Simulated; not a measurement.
A 4-atom cell of ScF3 started from a crystallographic database (r2SCAN geometry), in the program:

```
CELL_PARAMETERS angstrom
2.84936 1.64508 2.32674
-2.84936 1.64508 2.32674
0.00000 -3.29016 2.32674
ATOMIC_POSITIONS crystal
Sc 0.00000 0.00000 0.00000
F 0.50000 0.00000 0.00000
F 0.00000 0.50000 0.00000
F 0.00000 0.00000 0.50000
```

G0W0@r2SCAN with 452 empty bands, a screening cutoff of 210 eV and a 4×4×4 mesh (PAW, contour deformation) gives 11.262 eV over the mesh points, from an r2SCAN gap of 6.983 eV; it sums over 468 bands with 461 plane waves in the screening and a wave cutoff of 500 eV. G0W0 here is at a finite number of bands, screening cutoff and k mesh, not at the basis limit. Calculated for a static, non-magnetic cell.

Question: Estimate the gap with starting point HSE06, empty bands 246, screening cutoff 140 eV.

Answer: 12.075 eV (+0.813 eV), from a Kohn-Sham gap of 8.798 eV.

Question: Estimate the gap with frequency model Godby-Needs pole, empty bands 246, screening cutoff 140 eV.

Answer: 11.360 eV (+0.098 eV), from a Kohn-Sham gap of 6.983 eV.

Question: Estimate the gap with potentials of the kind norm-conserving, empty bands 246, screening cutoff 140 eV.

Answer: 11.261 eV (-0.001 eV), from a Kohn-Sham gap of 7.001 eV.

Question: Estimate the gap with empty bands 246, screening cutoff 140 eV.

Answer: 11.224 eV (-0.038 eV), from a Kohn-Sham gap of 6.983 eV.

Run times: 5 timed runs behind this (inputs of 4 atoms) needed 77 s to 4.9 min of wall time each (median 2.4 min), on 2 threads of AMD EPYC 7B13 (Zen 3). Launch command: `dft run input.yaml --threads 2 --pin off --max-ram 3686MiB --backend cpu --events-out ev --progress --plain --runs-dir out`. The hosts were shared with other jobs. The program was a development build.
